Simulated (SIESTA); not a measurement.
## BeSe in SIESTA: the effect of functional

The system is BeSe.

```
Se Be
1.0
     0.00000    2.53500    2.53500
     2.53500    0.00000    2.53500
     2.53500    2.53500    0.00000
Se Be
1 1
Direct
  0.75000 0.75000 0.75000
  0.00000 0.00000 0.00000
```

Alike in all runs:

```yaml
Program: SIESTA 5.4.2
Task: band structure
Basis: DZP (energy shift 0.003 Ry; two zetas on semicore shells)
Grid_cutoff: 800 Ry
Energy_shift: 0.003 Ry
k_mesh: 9 × 9 × 9
Occupations: fermi-dirac, width 0.05 eV
Spin: no spin polarisation
```

| functional | potentials or basis | gap on the mesh (eV) | pressure (GPa) |
| --- | --- | --- | --- |
| LDA | PseudoDojo 0.4 standard (LDA files) | ? | ? |
| PBEsol | PseudoDojo 0.4 standard (PBEsol files) | 2.72 | 3.6 |
| AM05 | PseudoDojo 0.4 standard (PBEsol files) | 2.78 | 3.8 |
| WC | PseudoDojo 0.4 standard (PBEsol files) | 2.73 | 3.9 |
| PBE | PseudoDojo 0.4 standard (PBE files) | 2.85 | 4.5 |
| PW91 | PseudoDojo 0.4 standard (PBE files) | 2.89 | 4.4 |
| revPBE | PseudoDojo 0.4 standard (PBE files) | 2.89 | 6.6 |
| RPBE | PseudoDojo 0.4 standard (PBE files) | 2.91 | 7.2 |
| BLYP | PseudoDojo 0.4 standard (PBE files) | 3.21 | 7.2 |

Problem. What does the run with functional LDA give?

Solution. gap on the mesh 2.74 eV; pressure 1.5 GPa.

Caveats: short orbitals over semicore shells can move pressures by several GPa; the basis of atomic orbitals isn't converged, which shifts pressures, moduli and gaps; the potentials were made for another functional, which shifts forces and pressure (some runs).

A k mesh can miss the band edges.

Run times: 9 timed runs behind this (inputs of 2 atoms) needed 24 to 28 s of wall time each (median 27 s), on one thread of Arm Neoverse V2. For example: BLYP band structure, 24 s; WC band structure, 27 s; PBEsol band structure, 27 s; AM05 band structure, 27 s; revPBE band structure, 27 s; PW91 band structure, 28 s. The times give a sense of scale, and aren't a controlled comparison. The hosts were shared with other jobs, which can slow a run.
